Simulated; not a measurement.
Starting structure of a cell relaxation (symmetry kept):

```
In Ga N
1.0
     3.49288    0.00000    0.00000
    -1.74644    3.02492    0.00000
     0.00000    0.00000   11.35486
In Ga N
3 1 4
Direct
  0.00000 0.00000 0.74955
  0.33333 0.66667 0.00844
  0.33333 0.66667 0.49052
  0.00000 0.00000 0.24674
  0.00000 0.00000 0.07472
  0.00000 0.00000 0.55810
  0.33333 0.66667 0.29641
  0.33333 0.66667 0.81631
```

All numbers below come from DFT PBEsol, scalar-relativistic, plane waves, PAW.

Plane waves to 420 eV, a k mesh through Γ of 12×12×4 on the computed 8-atom cell and Gaussian smearing (0.10 eV); no spin polarisation.

What does it relax to?

The volume drops by 0.55 Å³/atom to 14.45 Å³/atom, and the energy falls by 8.8 meV/atom. Final structure:
```
In Ga N
1.0
     3.44675    0.00000    0.00000
    -1.72337    2.98497    0.00000
     0.00000    0.00000   11.23484
In Ga N
3 1 4
Cartesian
  0.0000 0.0000 8.4187
  0.0000 1.9900 0.0972
  0.0000 1.9900 5.5031
  0.0000 0.0000 2.7736
  0.0000 0.0000 0.8437
  0.0000 0.0000 6.2670
  0.0000 1.9900 3.3266
  0.0000 1.9900 9.1799
```

Course of the relaxation (steps run on the plane waves of an earlier cell, and the basis is chosen afresh near the end, so energy and pressure can step there; trial steps that raised the energy were taken back; energies are free energies):

```json
{"step": "1", "E − E_final (meV/atom)": "8.8", "largest force component (eV/Å)": "0.073", "P (GPa)": "-4.93", "V (Å³/atom)": "15.00"}
{"step": "2", "E − E_final (meV/atom)": "-1.0", "largest force component (eV/Å)": "0.171", "P (GPa)": "0.08", "V (Å³/atom)": "14.45"}
{"step": "3", "E − E_final (meV/atom)": "-1.1", "largest force component (eV/Å)": "0.051", "P (GPa)": "-0.03", "V (Å³/atom)": "14.46"}
{"step": "4", "E − E_final (meV/atom)": "-1.2", "largest force component (eV/Å)": "0.008", "P (GPa)": "-0.01", "V (Å³/atom)": "14.46"}
{"step": "5", "E − E_final (meV/atom)": "-1.2", "largest force component (eV/Å)": "0.003", "P (GPa)": "0.00", "V (Å³/atom)": "14.46"}
{"step": "6", "E − E_final (meV/atom)": "0.0", "largest force component (eV/Å)": "0.003", "P (GPa)": "-0.10", "V (Å³/atom)": "14.46"}
{"step": "7", "E − E_final (meV/atom)": "0.0", "largest force component (eV/Å)": "0.001", "P (GPa)": "0.00", "V (Å³/atom)": "14.45"}
{"step": "8", "E − E_final (meV/atom)": "0.0", "largest force component (eV/Å)": "0.001", "P (GPa)": "0.00", "V (Å³/atom)": "14.45"}
```

A run of the PBEsol cell relaxation behind this (8 atoms in its input) took 2 min of wall time on 2 threads of Intel Xeon Platinum 8488C (Sapphire Rapids), with a peak memory of 0.65 GiB. Launch command: `dft run input.yaml --threads 2 --pin off --max-ram 5120MiB --backend cpu --events-out ev --progress --plain --runs-dir out`. The host was shared with other jobs. The program was a development build.
